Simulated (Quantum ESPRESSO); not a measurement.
**CsGeBr3 under changes of volume**

One of the cells (36.403 Å³/atom); the others are scaled copies at fixed shape and fractional positions:

```
Cs Br Ge
1.0
     3.96928    2.29167    3.33497
    -3.96928    2.29167    3.33497
     0.00000   -4.58333    3.33497
Cs Br Ge
1 3 1
Cartesian
  0.0000 0.0000 0.0130
  1.8926 -1.0927 3.4671
  0.0000 2.1854 3.4671
  -1.8926 -1.0927 3.4671
  0.0000 0.0000 4.7732
```

The cell comes from a database or a generator and needn't be the stable form of this composition.

```yaml
Program: Quantum ESPRESSO 7.5
Functional: PBEsol
Potentials_or_basis: GBRV 1.5 PBEsol
Cutoff: 612 eV
Density_cutoff: 4898 eV
k_mesh: 5 × 5 × 5
Occupations: fermi-dirac, width 0.05 eV
Spin: no spin polarisation
```

```csv
volume (Å³/atom),energy over the lowest point (meV/atom),pressure (GPa),gap on the mesh (eV),largest force (eV/Å)
34.219,1.92,0.7,2.11,0.594
34.947,0.00,0.1,2.13,0.439
35.675,0.32,-0.3,2.15,0.293
36.403,?,?,?,?
37.131,6.73,-1.1,2.19,0.027
37.859,12.42,-1.4,2.21,0.096
38.587,19.52,-1.7,2.23,0.209
```

Problem. What does the run at 36.403 Å³/atom give?

Solution. Energy over the lowest point 2.64 meV/atom; pressure -0.7 GPa; gap on the mesh 2.17 eV; largest force 0.155 eV/Å.

Worked out: A Birch-Murnaghan fit of order 3 (a polynomial in V^(-2/3)) to the other rows has its minimum at 35.20 Å³/atom with B0 = V·E''(V) = 23 GPa and B' = 4.5 at fixed shape and positions, which overstates the stiffness. It gives 2.64 meV/atom at 36.403 Å³/atom, against the run's 2.64, and -dE/dV = -0.7 GPa, against -0.7. A straight line through the other rows of the gap, of slope 0.999 eV per unit of ln V (its deformation potential), gives 2.17 eV, against the run's 2.17.

Energies are extrapolated to zero smearing.

Caveats: spin-orbit coupling is left out, which moves the levels of the heavy elements; an odd mesh through Γ misses points on the zone boundary, where band edges often lie.

Timing: 7 timed runs behind this (PBEsol single point; inputs of 5 atoms) took 55 to 76 s of wall time each (median 59 s), on 2 MPI ranks of Arm Neoverse V2. Launch command: `OMP_NUM_THREADS=1 mpirun -n 2 pw.x -nk 2 -in pw.in > pw.out`. The hosts were shared with other jobs, which can slow a run.
